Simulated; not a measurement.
## From the elastic tensor of AlAs at 22 GPa (stress–strain coefficients) to moduli and sound speeds

These are results of DFT PBE, scalar-relativistic, plane waves, PAW, not measurements. Plane waves to 420 eV; Γ-centred k mesh 10×10×10; fixed occupations. No spin polarisation.

It takes space group F-43m (No. 216, cubic). The conventional cell has a = 5.341 Å, b = 5.341 Å, c = 5.341 Å, α = 90.00°, β = 90.00°, γ = 90.00°. Al (site symmetry -43m) has 4 As at 2.31 Å as nearest neighbours. Around As (site symmetry -43m) lie 4 Al at 2.31 Å.

Other phases may be more stable at this pressure.

Relaxed-ion constants (GPa, on the Cartesian axes of the calculation):
```
176.8 136.3 136.3   0.0   0.0   0.0
136.3 176.8 136.3   0.0   0.0   0.0
136.3 136.3 176.8   0.0   0.0   0.0
  0.0   0.0   0.0  49.9   0.0   0.0
  0.0   0.0   0.0   0.0  49.9   0.0
  0.0   0.0   0.0   0.0   0.0  49.9
```

Density 4.443 g/cm³; 2 atoms in 38.09 Å³.

The values that follow are for a polycrystal of randomly turned grains, by Hill's mean where one number stands. In a crystal this anisotropic the Voigt and Reuss bounds lie far apart, so Hill's mean and the sound speeds and Debye temperature from it are rough.

With S = C⁻¹: B_V = (C11+C22+C33+2(C12+C13+C23))/9, G_V = (C11+C22+C33−C12−C13−C23+3(C44+C55+C66))/15, 1/B_R = S11+S22+S33+2(S12+S13+S23), 15/G_R = 4(S11+S22+S33−S12−S13−S23)+3(S44+S55+S66); Hill is their mean. Then v_l = √((B+4G/3)/ρ), v_t = √(G/ρ), v_m = [(2/v_t³+1/v_l³)/3]^(−1/3) and Θ = (ħ/k_B)·v_m·(6π²n/V)^(1/3) for n atoms in the volume V; E = 9BG/(3B+G), ν = (3B−2G)/(2(3B+G)) and A^U = 5G_V/G_R + B_V/B_R − 6.

```
Bulk modulus, Voigt / Reuss / Hill          : 149.8 / 149.8 / 149.8 GPa
Shear modulus, Voigt / Reuss / Hill         : 38.0 / 31.4 / 34.7 GPa
Young's modulus                             : 97 GPa
Poisson ratio                               : 0.392
Pugh ratio B/G                              : 4.31
Universal anisotropy index                  : 1.05
Longitudinal and transverse sound speeds    : 6644 and 2796 m/s
Debye temperature from the mean sound speed : 353 K
```

Cost: 1 run of about 1.9 core-minutes, on Arm Neoverse V1 (shared hosts).

The zinc-blende lattice at this pressure resists compression far better than shear, with a bulk modulus of 149.8 GPa against a Hill shear modulus of 34.7 GPa. Compression has to shorten the stiff Al–As bonds, whereas shear can largely be taken up by changing the angles in an open tetrahedral network. The anisotropy has the same origin: tetragonal shear, governed by half the difference between C11 and C12, is mainly bond bending and meets less than half the resistance given by C44, whose strain also stretches bonds even after the sublattices relax.

All the cubic stability conditions on these stress–strain coefficients are met, so the lattice is stable against small homogeneous strains. The weak tetragonal shear fits the known tendency of tetrahedral semiconductors to give way to denser, more highly coordinated structures under pressure. The high Pugh ratio reflects this weak shear resistance and is no sound evidence of ductility, since dislocation motion in a partly covalent crystal requires breaking directional bonds. Stability against phonons of finite wavevector remains untested.
